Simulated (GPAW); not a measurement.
# MgAl2C2 (P-3m1) in GPAW: convergence with convergence criteria

Aim: find how far convergence criteria must go before the results for MgAl2C2 settle, at PBE. This setting moves, with any that are tied to it; all else stays.

All numbers are computed with GPAW 26.7.0; they aren't measurements. Logs are shortened: lines on timing, memory, paths and dates and some standing lists are left out, and cuts for length are marked. The log counts tension as positive stress, the text compression.

### 1 The crystal as given

It takes space group P-3m1 (No. 164, trigonal). Conventional cell: a = 3.377 Å, b = 3.377 Å, c = 5.817 Å, α = 90.00°, β = 90.00°, γ = 120.00°. Around Al (site symmetry 3m) lie 4 C at 2.06 to 2.08 Å. Mg (site symmetry -3m) is surrounded by 6 C at 2.49 Å. C (site symmetry 3m) is surrounded by 4 Al at 2.06 to 2.08 Å.

### 2 With convergence criteria density=0.001 energy=0.01 eigenstates=0.0001

Contents of run.py:

```python
from ase import Atoms
from ase.dft.bandgap import bandgap
from ase.io import write
from ase.units import GPa
from gpaw import GPAW, PW

atoms = Atoms(['Al', 'Al', 'Mg', 'C', 'C'],
              cell=[[3.377, 0.0, 0.0],
                    [-1.6885, 2.9245677886, 0.0],
                    [0.0, 0.0, 5.817]],
              scaled_positions=[[0.6666666667, 0.3333333333, 0.6227],
                                [0.3333333333, 0.6666666667, 0.3773],
                                [0.0, 0.0, 0.0],
                                [0.6666666667, 0.3333333333, 0.2654],
                                [0.3333333333, 0.6666666667, 0.7346]],
              pbc=True)

calc = GPAW(mode=PW(800),
            xc='PBE',
            kpts={'size': (6, 6, 3), 'gamma': True},
            occupations={'name': 'fermi-dirac', 'width': 0.05},
            nbands=24,
            convergence={'density': 0.001, 'energy': 0.01, 'eigenstates': 0.0001},
            maxiter=100,
            txt='gpaw.txt')
atoms.calc = calc
energy = atoms.get_potential_energy()
forces = atoms.get_forces()
stress = atoms.get_stress()
calc.write('gs.gpw')
write('result.traj', atoms)
print(f'Energy: {energy:.6f} eV')
print('Forces (eV/A):')
print(forces.round(4))
print('Stress (GPa):', (stress / GPa).round(3))
print('Fermi level:', round(calc.get_fermi_level(), 4), 'eV')
print(f'Gap: {bandgap(calc)[0]:.4f} eV, direct: {bandgap(calc, direct=True)[0]:.4f} eV')
```

Potentials or basis: GPAW PAW data sets (gpaw-data 1.2.1), pw.

Launch:

```console
$ OMP_NUM_THREADS=1 python run.py
```

It took 13 s on 1 thread of Intel Xeon Platinum 8559C (Emerald Rapids), shared host; peak memory 0.19 GiB.

What came out:

```
Free energy            : -27.3032 eV
Pressure               : 3.5 GPa
Largest force          : 3.104 eV/Å
Band gap on the k mesh : 1.59 eV, indirect (least direct gap 2.63 eV)
```

### 3 With convergence criteria default

run.py: that of step 2 with these lines changed.

```diff
@@ -22,3 +22,2 @@
             nbands=24,
-            convergence={'density': 0.001, 'energy': 0.01, 'eigenstates': 0.0001},
             maxiter=100,
```

Potentials or basis: GPAW PAW data sets (gpaw-data 1.2.1), pw.

Launch:

```console
$ OMP_NUM_THREADS=1 python run.py
```

Wall time 16 s (1 thread of Intel Xeon Platinum 8559C (Emerald Rapids), shared host); peak memory 0.2 GiB.

Results (log left out):

| Item | Value |
| --- | --- |
| Free energy | -27.3032 eV |
| Pressure | 3.5 GPa |
| Largest force | 3.098 eV/Å |
| Band gap on the k mesh | 1.59 eV, indirect (least direct gap 2.63 eV) |

### 4 With convergence criteria density=1e-05 energy=1e-05

run.py: that of step 3 with these lines changed.

```diff
@@ -22,2 +22,3 @@
             nbands=24,
+            convergence={'density': 1e-05, 'energy': 1e-05},
             maxiter=100,
```

Launch:

```console
$ OMP_NUM_THREADS=1 python run.py
```

Wall time 17 s (1 thread of Intel Xeon Platinum 8559C (Emerald Rapids), shared host); peak memory 0.2 GiB.

It converged, with:

| Property | Result |
| --- | --- |
| Free energy | -27.3032 eV |
| Pressure | 3.5 GPa |
| Largest force | 3.099 eV/Å |
| Band gap on the k mesh | 1.59 eV, indirect (least direct gap 2.63 eV) |

### 5 With convergence criteria density=1e-05 forces=0.0001

run.py: that of step 4 with these lines changed.

```diff
@@ -22,3 +22,3 @@
             nbands=24,
-            convergence={'density': 1e-05, 'energy': 1e-05},
+            convergence={'density': 1e-05, 'forces': 0.0001},
             maxiter=100,
```

Launch:

```console
$ OMP_NUM_THREADS=1 python run.py
```

It took 18 s on 1 thread of Intel Xeon Platinum 8559C (Emerald Rapids), shared host; peak memory 0.2 GiB.

Results (log left out):

- Free energy: -27.3032 eV
- Pressure: 3.5 GPa
- Largest force: 3.098 eV/Å
- Band gap on the k mesh: 1.59 eV, indirect (least direct gap 2.63 eV)

### 6 With convergence criteria density=1e-06 energy=1e-06 eigenstates=1e-10

run.py: that of step 5 with these lines changed.

```diff
@@ -22,3 +22,3 @@
             nbands=24,
-            convergence={'density': 1e-05, 'forces': 0.0001},
+            convergence={'density': 1e-06, 'energy': 1e-06, 'eigenstates': 1e-10},
             maxiter=100,
```

Potentials or basis: GPAW PAW data sets (gpaw-data 1.2.1), pw.

Launch:

```console
$ OMP_NUM_THREADS=1 python run.py
```

gpaw.txt:

```text
__  _  _
 | _ |_)|_||  |
 |__||  | ||/\| - 26.7.0

Input parameters:
  mode=PW(ecut=800.0),
  convergence={'density': 1e-06, 'energy': 1e-06, 'eigenstates': 1e-10},
  kpts=MonkhorstPack(size=(6, 6, 3), gamma=True),
  maxiter=100,
  nbands=24,
  occupations=Occupations(name='fermi-dirac', width=0.05),
  xc=XC(name='PBE')

Diagonalizing LCAO Hamiltonian
Converting LCAO to pw mode

         C
            Al
         Al

            C

       Mg

Atoms  # Å, Bohr magnetons
|   | symbol |         x |        y |        z |    initial magnetic moments |
|---|--------|-----------|----------|----------|-----------------------------|
| 0 |     Al |  1.688500 | 0.974856 | 3.622246 | ( 0.0000,  0.0000,  0.0000) |
| 1 |     Al | -0.000000 | 1.949712 | 2.194754 | ( 0.0000,  0.0000,  0.0000) |
| 2 |     Mg |  0.000000 | 0.000000 | 0.000000 | ( 0.0000,  0.0000,  0.0000) |
| 3 |      C |  1.688500 | 0.974856 | 1.543832 | ( 0.0000,  0.0000,  0.0000) |
| 4 |      C | -0.000000 | 1.949712 | 4.273168 | ( 0.0000,  0.0000,  0.0000) |

Unit cell  # Å
| periodic |         x |        y |        z |  lengths |     angles |
|----------|-----------|----------|----------|----------|------------|
|      yes |  3.377000 | 0.000000 | 0.000000 | 3.377000 |  90.000000 |
|      yes | -1.688500 | 2.924568 | 0.000000 | 3.377000 |  90.000000 |
|      yes |  0.000000 | 0.000000 | 5.817000 | 5.817000 | 120.000000 |

Number of symmetries: 12
Symmetry operations  # r_c * U_cc + t_c -> r_c
|    | kind |            matrix            |
|----|------|------------------------------|
|  0 |  σ   |  1, 1, 0,  0,-1, 0,  0, 0, 1 |
|  1 |  S6  |  1, 1, 0, -1, 0, 0,  0, 0,-1 |
|  2 |  E   |  1, 0, 0,  0, 1, 0,  0, 0, 1 |
|  3 |  C2  |  1, 0, 0, -1,-1, 0,  0, 0,-1 |
|  4 |  C2  |  0, 1, 0,  1, 0, 0,  0, 0,-1 |
|  5 |  C3  |  0, 1, 0, -1,-1, 0,  0, 0, 1 |
|  6 |  S6  |  0,-1, 0,  1, 1, 0,  0, 0,-1 |
|  7 |  σ   |  0,-1, 0, -1, 0, 0,  0, 0, 1 |
|  8 |  σ   | -1, 0, 0,  1, 1, 0,  0, 0, 1 |
|  9 |  i   | -1, 0, 0,  0,-1, 0,  0, 0,-1 |
| 10 |  C3  | -1,-1, 0,  1, 0, 0,  0, 0, 1 |
| 11 |  C2  | -1,-1, 0,  0, 1, 0,  0, 0,-1 |

BZ-sampling:
  Number of BZ points: 108
  Number of IBZ points: 17

  Monkhorst-Pack size: [6, 6, 3]
  Monkhorst-Pack shift: [0.08333333333333333, 0.08333333333333333, 0.0]

K-points  # in reciprocal-cell coordinates
|     |                                coordinates |     weight |
|-----|--------------------------------------------|------------|
|   0 | (  0.00000000,   0.00000000,   0.00000000) | 0.00925926 |
|   1 | (  0.00000000,   0.00000000,   0.33333333) | 0.01851852 |
|   2 | (  0.16666667,   0.00000000,  -0.33333333) | 0.05555556 |
|   3 | (  0.16666667,   0.00000000,   0.00000000) | 0.05555556 |
|   4 | (  0.16666667,   0.00000000,   0.33333333) | 0.05555556 |
|   5 | (  0.33333333,  -0.16666667,   0.00000000) | 0.05555556 |
|   6 | (  0.33333333,  -0.16666667,   0.33333333) | 0.11111111 |
|   7 | (  0.33333333,   0.00000000,  -0.33333333) | 0.05555556 |
|   8 | (  0.33333333,   0.00000000,   0.00000000) | 0.05555556 |
|   9 | (  0.33333333,   0.00000000,   0.33333333) | 0.05555556 |
| ... |                                            |            |
|  16 | (  0.50000000,   0.50000000,   0.33333333) | 0.05555556 |

Plane wave coefficients: 2985
Cutoff: 800.0 eV

Spin-components: 1 (collinear spins)
Bands:           24
Projectors:      25
Spin-degeneracy: 2
Datatype:        complex128

Parallelization:
  kpt:    1
  domain: 1
  band:   1

Density:
  Valence electrons: 24.0
  Components: 1
  Grid points: [24 24 40]
  Charge: 0.0  # |e|

Potential:
  Grid points: [24 24 40]

species:
  Al:
    name:    Aluminium
    Z:       13.0
    valence: 3
    core:    10
    charge:  0.0  # [|e|]
    compensation charges:
      type: gauss
      rc: 0.34  # [Å]
      lmax: 2
    cutoffs:
      filter: 1.91  # [Å]
      core: 2.36  # [Å]
    projectors
    | kind |    occ | energy [eV] | rcut [Å] |
    |------|--------|-------------|----------|
    |   3s |  2.000 |      -7.753 |    1.085 |
    |   3p |  1.000 |      -2.712 |    1.085 |
    |    s |        |      19.459 |    1.085 |
    |    p |        |      24.499 |    1.085 |
    |    d |        |       0.000 |    1.085 |

    Using partial waves for Al as LCAO basis

  Mg:
    name:    Magnesium
    Z:       12.0
    valence: 10
    core:    2
    charge:  0.0  # [|e|]
    compensation charges:
      type: gauss
      rc: 0.33  # [Å]
      lmax: 2
    cutoffs:
      filter: 1.86  # [Å]
      core: 0.54  # [Å]
    projectors
    | kind |    occ | energy [eV] | rcut [Å] |
    |------|--------|-------------|----------|
    |   2s |  2.000 |     -79.840 |    1.090 |
    |   3s |  2.000 |      -4.705 |    1.090 |
    |   2p |  6.000 |     -46.613 |    1.085 |
    |   3p |  0.000 |      -1.330 |    1.085 |
    |    d |        |       0.000 |    1.037 |

    Using partial waves for Mg as LCAO basis

  C:
    name:    Carbon
    Z:       6.0
    valence: 4
    core:    2
    charge:  0.0  # [|e|]
    compensation charges:
      type: gauss
      rc: 0.20  # [Å]
      lmax: 2
    cutoffs:
      filter: 1.14  # [Å]
      core: 1.14  # [Å]
    projectors
    | kind |    occ | energy [eV] | rcut [Å] |
    |------|--------|-------------|----------|
    |   2s |  2.000 |     -13.751 |    0.635 |
    |   2p |  2.000 |      -5.284 |    0.635 |
    |    s |        |      13.461 |    0.635 |
    |    p |        |      21.927 |    0.635 |
    |    d |        |       0.000 |    0.635 |

    Using partial waves for C as LCAO basis

Reference energy: -20711.747649  # eV

eigensolver:
  PPCG
  Converge bands: occupied
  niter=2

density mixing:
  MSR1-Mixer
  Pratt-step length: 0.05
  Maximum mixing coefficient: 0.75
  Old densities: 10
  SVD Regularization: 0.005
  Good broyden scale: 1.0
  Trust region scale: 1.0
  Backstep threshold: 4.0
  History deletion threshold: 6.0
  Fourier metric: weight=20.0, sigma=0.015

occupation numbers:
  Fermi-Dirac:
    width: 0.0500  # eV

poisson solver:
  ecut: 6400.0  # eV

xc functional:
  name: PBE with 2 nearest neighbor stencil

convergence criteria:
- Maximum integral of absolute [dens]ity change: 1e-06 electrons / valence electron
- Maximum [total energy] change in last 3 cyles: 1e-06 eV / valence electron
- Maximum integral of absolute [eigenst]ate change: 1e-10 eV^2 / valence electron
maximum number of iterations: 100

SCF iterations
|iter     | |      energy | eigst |  dens |
|---------|-|-------------|-------|-------|
|iter:   1| |  -30.634204 | +0.23 |       |
|iter:   2| |  -29.799577 | -1.88 | -0.72 |
|iter:   3| |  -27.281019 | -0.95 | -0.77 |
|iter:   4| |  -27.296416 | -2.49 | -1.43 |
|iter:   5| |  -27.306839 | -2.83 | -1.74 |
|iter:   6| |  -27.303139 | -3.77 | -2.18 |
|iter:   7| |  -27.303172 | -5.70 | -3.05 |
|iter:   8| |  -27.303178 | -6.71 | -3.49 |
|iter:   9| |  -27.303178c| -7.97 | -4.32 |
|iter:  10| |  -27.303178c| -9.63 | -5.17 |
|iter:  11| |  -27.303178c|-10.93c| -5.80 |
|iter:  12| |  -27.303178c|-10.75c| -6.47c|

Converged in 12 steps
Energy contributions relative to reference atoms: (reference = -20711.747649)

Energy contributions:
  Kinetic:          30.893036
  Coulomb:         -21.625384
  Zero:             -0.021588
  External:          0.000000
  Xc:              -36.549243
  Entropy:          -0.000000
  Spinorbit:         0.000000
  ----------------------------
  Free energy:     -27.303178
  Extrapolated:    -27.303178

dipole moment: (-2.424174, -4.198792, -8.351448)  # |e|*Ang

Fermi level: 7.766
Eigenvalues  # (at kpt = [0.000, 0.000, 0.000])
| band index |      eig [eV] | occ [0-2] |
|------------|---------------|-----------|
|          0 |       -68.230 |     2.000 |
|        ... |               |           |
|          4 |        -6.426 |     2.000 |
|          5 |        -3.676 |     2.000 |
|          6 |         0.531 |     2.000 |
|          7 |         6.002 |     2.000 |
|          8 |         6.002 |     2.000 |
|          9 |         6.470 |     2.000 |
[... 8 lines left out ...]
|         18 |        14.820 |     0.000 |
|         19 |        15.627 |     0.000 |
|        ... |               |           |
|         23 |        18.806 |     0.000 |

Gap: 1.593 eV
Transition (v -> c):
  (s=0, k=0, n=11, [0.00, 0.00, 0.00]) -> (s=0, k=16, n=12, [0.50, 0.50, 0.33])
Direct/indirect transitions are different
Direct gap: 2.630 eV
Transition at: (s=0, k=16, n=11, [0.50, 0.50, 0.33])

Forces  # eV/Ang
|        x |       y |        z |
|----------|---------|----------|
|  0.00000 | 0.00000 |  3.09849 |  # Al   0
| -0.00000 | 0.00000 | -3.09849 |  # Al   1
| -0.00000 | 0.00000 |  0.00000 |  # Mg   2
|  0.00000 | 0.00000 |  0.72239 |  # C    3
|  0.00000 | 0.00000 | -0.72239 |  # C    4

Stress tensor  # eV/Ang^3
|         x |         y |         z |
|-----------|-----------|-----------|
| -0.028063 |  0.000000 |  0.000000 |
|  0.000000 | -0.028063 |  0.000000 |
|  0.000000 |  0.000000 | -0.009862 |

# Writing to gs.gpw (mode='')
```

Wall time 20 s (1 thread of Intel Xeon Platinum 8559C (Emerald Rapids), shared host); peak memory 0.2 GiB.

What came out:

```yaml
Free_energy: -27.3032 eV
Pressure: 3.5 GPa
Largest_force: 3.098 eV/Å
Band_gap_on_the_k_mesh: 1.59 eV, indirect (least direct gap 2.63 eV)
```

### 7 Result

```csv
convergence criteria,"energy less the tightest run, at zero smearing (meV/atom)",pressure (GPa),largest force (eV/Å),SCF cycles,CPU time (s),peak memory (GiB)
density=0.001 energy=0.01 eigenstates=0.0001,0.00,3.46,3.104,7,13,0.19
default,0.00,3.52,3.098,9,16,0.2
density=1e-05 energy=1e-05,0.00,3.52,3.099,10,17,0.2
density=1e-05 forces=0.0001,0.00,3.52,3.098,11,18,0.2
density=1e-06 energy=1e-06 eigenstates=1e-10,0.00,3.52,3.098,12,20,0.2
```

Against the tightest run, the energy stays within 1 meV/atom from density=0.001 energy=0.01 eigenstates=0.0001 on; the pressure stays within 0.1 GPa from density=0.001 energy=0.01 eigenstates=0.0001 on; the largest force stays within 0.005 eV/Å from default on. The tightest run that finished is the yardstick and may itself not be fully converged.

Caveats: an odd mesh through Γ misses points on the zone boundary, where band edges often lie; forces of over 1 eV/Å show positions far from the minimum, so gaps and moduli don't describe the material at rest.
